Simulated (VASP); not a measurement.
# RbCl (Pm-3m) in VASP: a series of runs, part 2 of 2

VASP 6.6.1. Earlier steps stand in the parts before.

### 3 Band structure, PBE

File POSCAR:

```
RbCl
1.0
    3.9359705100      0.0000000000      0.0000000000
    0.0000000000      3.9359705100      0.0000000000
    0.0000000000      0.0000000000      3.9359705100
Rb Cl
1 1
Direct
    0.0000000000      0.0000000000      0.0000000000
    0.5000000000      0.5000000000      0.5000000000
```

File INCAR.step1:

```
SYSTEM = RbCl
  PREC = Accurate
  ENCUT = 520
  EDIFF = 1E-6
  ISMEAR = -1
  SIGMA = 0.05
  LREAL = .False.
  LASPH = .True.
  NELM = 60
  ALGO = Fast
  ISIF = 2
  LWAVE = .False.
  LCHARG = .True.
  GGA = PE
  NBANDS = 15
```

File KPOINTS.step1:

```
Automatic mesh
0
Gamma
  7 7 7
  0 0 0
```

File INCAR.step2:

```
SYSTEM = RbCl
  PREC = Accurate
  ENCUT = 520
  EDIFF = 1E-6
  ISMEAR = 0
  SIGMA = 0.05
  LREAL = .False.
  LASPH = .True.
  NELM = 60
  ALGO = Fast
  ISIF = 2
  LWAVE = .False.
  LCHARG = .False.
  GGA = PE
  NBANDS = 15
  ICHARG = 11
```

File KPOINTS.step2:

```
path GXMGRX,MR
20
line-mode
reciprocal
 0.0000000000  0.0000000000  0.0000000000  G
 0.0000000000  0.5000000000  0.0000000000  X

 0.0000000000  0.5000000000  0.0000000000  X
 0.5000000000  0.5000000000  0.0000000000  M

 0.5000000000  0.5000000000  0.0000000000  M
 0.0000000000  0.0000000000  0.0000000000  G

 0.0000000000  0.0000000000  0.0000000000  G
 0.5000000000  0.5000000000  0.5000000000  R

 0.5000000000  0.5000000000  0.5000000000  R
 0.0000000000  0.5000000000  0.0000000000  X

 0.5000000000  0.5000000000  0.0000000000  M
 0.5000000000  0.5000000000  0.5000000000  R
```

Potentials or basis: VASP PAW PBE potentials, release 64 (Rb_sv, Cl).

The run is started by

```console
$ cat potpaw_PBE.64/Rb_sv/POTCAR potpaw_PBE.64/Cl/POTCAR > POTCAR
$ cp INCAR.step1 INCAR
$ cp KPOINTS.step1 KPOINTS
$ mpirun -np 1 vasp_std > vasp.out
$ cp INCAR.step2 INCAR
$ cp KPOINTS.step2 KPOINTS
$ mpirun -np 1 vasp_std > vasp.out
```

OUTCAR:

```text
SYSTEM = RbCl
   PREC = Accurate
   ENCUT = 520
   EDIFF = 1E-6
   ISMEAR = 0
   LREAL = .False.
   LASPH = .True.
   NELM = 60
   ISIF = 2
   GGA = PE
   ICHARG = 11

 ion  position               nearest neighbor table
   1  0.000  0.000  0.000-   2 3.41   2 3.41   2 3.41   2 3.41   2 3.41   2 3.41   2 3.41   2 3.41

   2  0.500  0.500  0.500-   1 3.41   1 3.41   1 3.41   1 3.41   1 3.41   1 3.41   1 3.41   1 3.41

  LATTYP: Found a simple cubic cell.
 ALAT       =     3.9359705100

  Lattice vectors:

 A1 = (   3.9359705100,   0.0000000000,   0.0000000000)
 A2 = (   0.0000000000,   3.9359705100,   0.0000000000)
 A3 = (   0.0000000000,   0.0000000000,   3.9359705100)

Analysis of symmetry for initial positions (statically):
=====================================================================
 Subroutine PRICEL returns:
 Original cell was already a primitive cell.

 Routine SETGRP: Setting up the symmetry group for a
 simple cubic supercell.

 Subroutine GETGRP returns: Found 48 space group operations
 (whereof 48 operations were pure point group operations)
 out of a pool of 48 trial point group operations.

The static configuration has the point symmetry O_h .

Analysis of symmetry for dynamics (positions and initial velocities):
=====================================================================
 Subroutine PRICEL returns:
 Original cell was already a primitive cell.

 Routine SETGRP: Setting up the symmetry group for a
 simple cubic supercell.

 Subroutine GETGRP returns: Found 48 space group operations
 (whereof 48 operations were pure point group operations)
 out of a pool of 48 trial point group operations.

The dynamic configuration has the point symmetry O_h .

 Subroutine INISYM returns: Found 48 space group operations
 (whereof 48 operations are pure point group operations),
 and found     1 'primitive' translations

----------------------------------------------------------------------------------------

                                     Primitive cell

  volume of cell :      60.9755

  direct lattice vectors                    reciprocal lattice vectors
     3.935970510  0.000000000  0.000000000     0.254066944  0.000000000  0.000000000
     0.000000000  3.935970510  0.000000000     0.000000000  0.254066944  0.000000000
     0.000000000  0.000000000  3.935970510     0.000000000  0.000000000  0.254066944

  length of vectors
     3.935970510  3.935970510  3.935970510     0.254066944  0.254066944  0.254066944

  position of ions in fractional coordinates (direct lattice)
     0.000000000  0.000000000  0.000000000
     0.500000000  0.500000000  0.500000000

  ion indices of the primitive-cell ions
   primitive index   ion index
                 1           1
                 2           2

----------------------------------------------------------------------------------------

 KPOINTS: path GXMGRX,MR

Interpolating k-points between supplied coordinates.

 Line segments in fractional coordinates (reciprocal lattice):
    0.000000  0.000000  0.000000  ...  0.000000  0.500000  0.000000
    0.000000  0.500000  0.000000  ...  0.500000  0.500000  0.000000
    0.500000  0.500000  0.000000  ...  0.000000  0.000000  0.000000
    0.000000  0.000000  0.000000  ...  0.500000  0.500000  0.500000
[... 34 lines left out ...]
   total plane-waves  NPLWV =  27000
   dimension x,y,z NGX =    30 NGY =   30 NGZ =   30
   dimension x,y,z NGXF=    60 NGYF=   60 NGZF=   60
   ions per type =               1   1
   NGX,Y,Z   is equivalent  to a cutoff of  12.67, 12.67, 12.67 a.u.
   NGXF,Y,Z  is equivalent  to a cutoff of  25.34, 25.34, 25.34 a.u.
 SYSTEM =  RbCl
   PREC   = accura    normal or accurate (medium, high low for compatibility)
   ISTART =      0    job   : 0-new  1-cont  2-samecut
   ICHARG =     11    charge: 1-file 2-atom 10-const
   ISPIN  =      1    spin polarized calculation?
   LNONCOLLINEAR =      F non collinear calculations
   LSORBIT =      F    spin-orbit coupling
   LASPH  =      T    aspherical Exc in radial PAW
   ENCUT  =  520.0 eV  38.22 Ry    6.18 a.u.   7.32  7.32  7.32*2*pi/ulx,y,z
   NELM   =     60;   NELMIN=  2; NELMDL=  0     # of ELM steps
   EDIFF  = 0.1E-05   stopping-criterion for ELM
   LREAL  =      F    real-space projection
   EDIFFG = 0.1E-04   stopping-criterion for IOM
   NSW    =      0    number of steps for IOM
   IBRION =     -1    ionic relax: 0-MD 1-quasi-New 2-CG
   NFREE  =      0    steps in history (QN), initial steepest desc. (CG)
   ISIF   =      2    stress and relaxation
   ISYM   =      2    0-nonsym 1-usesym 2-fastsym
   POTIM  = 0.5000    time-step for ionic-motion
   TEBEG  =    0.0;   TEEND  =   0.0 temperature during run
   PSTRESS=    0.0 pullay stress
   NELECT =      16.0000    total number of electrons
   NUPDOWN=      -1.0000    fix difference up-down
   EMIN   =  10.00;   EMAX   =-10.00  energy-range for DOS
   EFERMI =   0.00;   METHOD = LEGACY
   ISMEAR =     0;   SIGMA  =   0.05  broadening in eV -4-tet -1-fermi 0-gaus
   EFERMI_NEDOS =   21; number of points for ismear=-14 and -15
   IALGO  =     68    algorithm
   IMIX   =      4    mixing-type and parameters
     AMIX     =   0.40;   BMIX     =  1.00
     AMIX_MAG =   1.60;   BMIX_MAG =  1.00
  volume/ion in A,a.u.               =      30.49       205.74
  Fermi-wavevector in a.u.,A,eV,Ry     =   1.048085  1.980593 14.945745  1.098481
  Thomas-Fermi vector in A             =   2.182992
   LORBIT       =      0    0 simple, 1 ext, 2 COOP (PROOUT), +10 PAW based schemes
   GGA     = PE    functional components
   LHFCALC =     F    Hartree Fock is set to
   AEXX    =    0.0000 exact exchange contribution
   IVDW    =     0    specifies the selected vdW correction
   LEPSILON=     F    determine dielectric tensor
   LRPA    =     F    only Hartree local field effects (RPA)
 non-spin polarized calculation
 RMM-DIIS sequential band-by-band and
 Gauss-broadening in eV      SIGMA  =   0.05
  energy-cutoff  :      520.00
  volume of cell :       60.98
 maximum number of plane-waves:      1666
 NGX is ok and might be reduce to    30

 number of electron      15.9999996 magnetization

 Free energy of the ion-electron system (eV)
  ---------------------------------------------------
  ext. energy  EPLUGINS =         0.00000000
  ---------------------------------------------------
  free energy    TOTEN  =        -6.52824418 eV

  energy without entropy =       -6.52824418  energy(sigma->0) =       -6.52824418

 E-fermi :  -0.5306     XC(G=0):  -8.1583

 val. band max:       -0.7450228428   @ k =   0.5000   0.5000   0.0000
 cond. band min:       4.2239530505   @ k =   0.0000   0.0000   0.0000
 fundamental gap:      4.9689758932
 Fermi energy:        -0.5306189041

 k-point     1 :       0.0000    0.0000    0.0000
  band No.  band energies     occupation
      1     -25.2955      2.00000
      2     -13.1363      2.00000
      3      -9.2123      2.00000
      4      -9.2123      2.00000
      5      -9.2123      2.00000
      6      -0.8381      2.00000
      7      -0.8381      2.00000
      8      -0.8381      2.00000
      9       4.2240      0.00000
     10       5.4991      0.00000
     11       5.4991      0.00000
     12      10.2415      0.00000
     13      10.2415      0.00000
     14      10.2415      0.00000
[... 401 lines left out ...]
      2     -13.1500      2.00000
      3      -9.4365      2.00000
      4      -9.1765      2.00000
      5      -9.1399      2.00000
      6      -2.2196      2.00000
      7      -0.9930      2.00000
      8      -0.9361      2.00000
      9       6.8464      0.00000
     10       7.3928      0.00000
     11       7.5467      0.00000
     12       9.0410      0.00000
     13       9.7790      0.00000
     14      10.2559      0.00000
     15      10.4801      0.00000

 [... further k-points ...]

------------------------ aborting loop because EDIFF is reached ----------------------------------------

  FORCE on cell =-STRESS in cart. coord.  units (eV):
  Direction    XX          YY          ZZ          XY          YZ          ZX
  --------------------------------------------------------------------------------------
  -------------------------------------------------------------------------------------
  Total        0.3062125      0.3062125      0.3062125     -0.0000000     -0.0000000      0.0000000
  in kB        8.0459616      8.0459616      8.0459616     -0.0000000     -0.0000000      0.0000000
  external PRESSURE =       8.0459616 kB  Pullay stress =       0.0000000 kB

 VOLUME and BASIS-vectors are now :
 -----------------------------------------------------------------------------
  energy-cutoff  :      520.00
  volume of cell :       60.98
      direct lattice vectors                 reciprocal lattice vectors
     3.935970510  0.000000000  0.000000000     0.254066944  0.000000000  0.000000000
     0.000000000  3.935970510  0.000000000     0.000000000  0.254066944  0.000000000
     0.000000000  0.000000000  3.935970510     0.000000000  0.000000000  0.254066944

 POSITION                                       TOTAL-FORCE (eV/Angst)
 -----------------------------------------------------------------------------------
      0.00000      0.00000      0.00000         0.000000      0.000000      0.000000
      1.96799      1.96799      1.96799         0.000000      0.000000      0.000000
 -----------------------------------------------------------------------------------
    total drift:                                0.000000      0.000000      0.000000

  FREE ENERGIE OF THE ION-ELECTRON SYSTEM (eV)
  ---------------------------------------------------
  free  energy   TOTEN  =        -6.5282441770 eV

  energy  without entropy=       -6.5282441770  energy(sigma->0) =       -6.52824418
```

Wall time 39 s (1 thread of Intel Xeon 6975P-C (Granite Rapids), shared host); peak memory 0.23 GiB.

What came out:

```
Band gap on the k mesh  : 4.99 eV, indirect (least direct gap 5.06 eV)
Band gap along the path : 4.97 eV, indirect (least direct gap 5.06 eV)
```

Levels at the corners of the path, in eV from the valence-band top:
```
point  band 5  band 6  band 7  band 8  band 9  band 10  band 11  band 12
    Γ   -8.47   -0.09   -0.09   -0.09    4.97     6.24     6.24    10.99
    X   -8.40   -1.52   -0.20   -0.20    7.58     8.14     8.35     9.86
    X   -8.40   -1.52   -0.20   -0.20    7.58     8.14     8.35     9.86
    M   -8.35   -0.83   -0.83    0.00    6.21     6.94     8.87     8.87
    M   -8.35   -0.83   -0.83    0.00    6.21     6.94     8.87     8.87
    Γ   -8.47   -0.09   -0.09   -0.09    4.97     6.24     6.24    10.99
    Γ   -8.47   -0.09   -0.09   -0.09    4.97     6.24     6.24    10.99
    R   -8.79   -1.22   -1.22   -1.22    9.69     9.69     9.69     9.75
    R   -8.79   -1.22   -1.22   -1.22    9.69     9.69     9.69     9.75
    X   -8.40   -1.52   -0.20   -0.20    7.58     8.14     8.35     9.86
    M   -8.35   -0.83   -0.83    0.00    6.21     6.94     8.87     8.87
    R   -8.79   -1.22   -1.22   -1.22    9.69     9.69     9.69     9.75
```

Caveat: the log is that of the step along the path at fixed density, whose energy, stress, charges and moments have no meaning.

### 4 Band structure, PBEsol

POSCAR is that of step 3.

Changes to INCAR.step1 since step 3:

```diff
@@ -13,3 +13,3 @@
   LCHARG = .True.
-  GGA = PE
+  GGA = PS
   NBANDS = 15
```

KPOINTS.step1 is that of step 3.

Changes to INCAR.step2 since step 3:

```diff
@@ -13,3 +13,3 @@
   LCHARG = .False.
-  GGA = PE
+  GGA = PS
   NBANDS = 15
```

KPOINTS.step2 is that of step 3.

The run is started by

```console
$ cat potpaw_PBE.64/Rb_sv/POTCAR potpaw_PBE.64/Cl/POTCAR > POTCAR
$ cp INCAR.step1 INCAR
$ cp KPOINTS.step1 KPOINTS
$ mpirun -np 1 vasp_std > vasp.out
$ cp INCAR.step2 INCAR
$ cp KPOINTS.step2 KPOINTS
$ mpirun -np 1 vasp_std > vasp.out
```

Run time: 39 s. Hardware: 1 thread of Intel Xeon 6975P-C (Granite Rapids), shared host; peak memory 0.23 GiB.

It converged, with:

| Property | Result |
| --- | --- |
| Band gap on the k mesh | 4.79 eV, indirect (least direct gap 4.87 eV) |
| Band gap along the path | 4.77 eV, indirect (least direct gap 4.87 eV) |

Levels at the corners of the path, in eV from the valence-band top:
```csv
point,band 6,band 7,band 8,band 9,band 10,band 11
Γ,-0.10,-0.10,-0.10,4.77,6.11,6.11
X,-1.57,-0.21,-0.21,7.47,8.01,8.16
X,-1.57,-0.21,-0.21,7.47,8.01,8.16
M,-0.85,-0.85,0.00,6.06,6.80,8.78
M,-0.85,-0.85,0.00,6.06,6.80,8.78
Γ,-0.10,-0.10,-0.10,4.77,6.11,6.11
Γ,-0.10,-0.10,-0.10,4.77,6.11,6.11
R,-1.25,-1.25,-1.25,9.53,9.53,9.53
R,-1.25,-1.25,-1.25,9.53,9.53,9.53
X,-1.57,-0.21,-0.21,7.47,8.01,8.16
M,-0.85,-0.85,0.00,6.06,6.80,8.78
R,-1.25,-1.25,-1.25,9.53,9.53,9.53
```

Caveat: the log is that of the step along the path at fixed density, whose energy, stress, charges and moments have no meaning; the PAW data sets were made with another functional, which shifts forces and pressure a little.

### 5 Band structure, RPBE

POSCAR is that of step 4.

Changes to INCAR.step1 since step 4:

```diff
@@ -13,3 +13,3 @@
   LCHARG = .True.
-  GGA = PS
+  GGA = RP
   NBANDS = 15
```

KPOINTS.step1 is that of step 4.

Changes to INCAR.step2 since step 4:

```diff
@@ -13,3 +13,3 @@
   LCHARG = .False.
-  GGA = PS
+  GGA = RP
   NBANDS = 15
```

KPOINTS.step2 is that of step 4.

The run is started by

```console
$ cat potpaw_PBE.64/Rb_sv/POTCAR potpaw_PBE.64/Cl/POTCAR > POTCAR
$ cp INCAR.step1 INCAR
$ cp KPOINTS.step1 KPOINTS
$ mpirun -np 1 vasp_std > vasp.out
$ cp INCAR.step2 INCAR
$ cp KPOINTS.step2 KPOINTS
$ mpirun -np 1 vasp_std > vasp.out
```

It took 39 s on 1 thread of Intel Xeon 6975P-C (Granite Rapids), shared host; peak memory 0.23 GiB.

The run converged. Its results:

```yaml
Band_gap_on_the_k_mesh: 5.32 eV, indirect (least direct gap 5.39 eV)
Band_gap_along_the_path: 5.30 eV, indirect (least direct gap 5.39 eV)
```

Levels at the corners of the path, in eV from the valence-band top:
| point | band 5 | band 6 | band 7 | band 8 | band 9 | band 10 | band 11 | band 12 |
| --- | --- | --- | --- | --- | --- | --- | --- | --- |
| Γ | -8.53 | -0.09 | -0.09 | -0.09 | 5.30 | 6.47 | 6.47 | 11.05 |
| X | -8.46 | -1.45 | -0.19 | -0.19 | 7.79 | 8.38 | 8.63 | 10.06 |
| X | -8.46 | -1.45 | -0.19 | -0.19 | 7.79 | 8.38 | 8.63 | 10.06 |
| M | -8.42 | -0.81 | -0.81 | 0.00 | 6.47 | 7.16 | 9.00 | 9.00 |
| M | -8.42 | -0.81 | -0.81 | 0.00 | 6.47 | 7.16 | 9.00 | 9.00 |
| Γ | -8.53 | -0.09 | -0.09 | -0.09 | 5.30 | 6.47 | 6.47 | 11.05 |
| Γ | -8.53 | -0.09 | -0.09 | -0.09 | 5.30 | 6.47 | 6.47 | 11.05 |
| R | -8.84 | -1.17 | -1.17 | -1.17 | 9.89 | 9.89 | 9.89 | 9.94 |
| R | -8.84 | -1.17 | -1.17 | -1.17 | 9.89 | 9.89 | 9.89 | 9.94 |
| X | -8.46 | -1.45 | -0.19 | -0.19 | 7.79 | 8.38 | 8.63 | 10.06 |
| M | -8.42 | -0.81 | -0.81 | 0.00 | 6.47 | 7.16 | 9.00 | 9.00 |
| R | -8.84 | -1.17 | -1.17 | -1.17 | 9.89 | 9.89 | 9.89 | 9.94 |

Caveat: the log is that of the step along the path at fixed density, whose energy, stress, charges and moments have no meaning; the PAW data sets were made with another functional, which shifts forces and pressure a little.

### 6 For comparison

An earlier run on the cell as given: functional PBE; potentials or basis VASP PAW PBE potentials, release 64 (Rb_sv, Cl); cutoff 520 eV; k mesh 7 × 7 × 7; occupations fermi-dirac, width 0.05 eV; no spin polarisation.

* Pressure: 0.9 GPa
* Band gap on the k mesh: 4.99 eV, indirect (least direct gap 5.06 eV)

### 7 Summary

```tsv
task	level	potentials or basis	gap on the mesh (eV)
band structure	LDA	VASP PAW LDA potentials, release 64 (Rb_sv, Cl)	4.56
band structure	PBE	VASP PAW PBE potentials, release 64 (Rb_sv, Cl)	4.99
band structure	PBEsol	VASP PAW PBE potentials, release 64 (Rb_sv, Cl)	4.79
band structure	RPBE	VASP PAW PBE potentials, release 64 (Rb_sv, Cl)	5.32
single point	PBE	VASP PAW PBE potentials, release 64 (Rb_sv, Cl)	4.99
```

Alike in all rows: no spin polarisation; cell as given; k mesh 7 × 7 × 7; cutoff (eV) 520; smearing fermi-dirac 0.05 eV.

Caveats: the PAW data sets were made with another functional, which shifts forces and pressure a little (some runs); an odd mesh through Γ misses points on the zone boundary, where band edges often lie (some runs).

Total energies depend on the potentials used, so only differences within one code and one set of settings carry meaning.
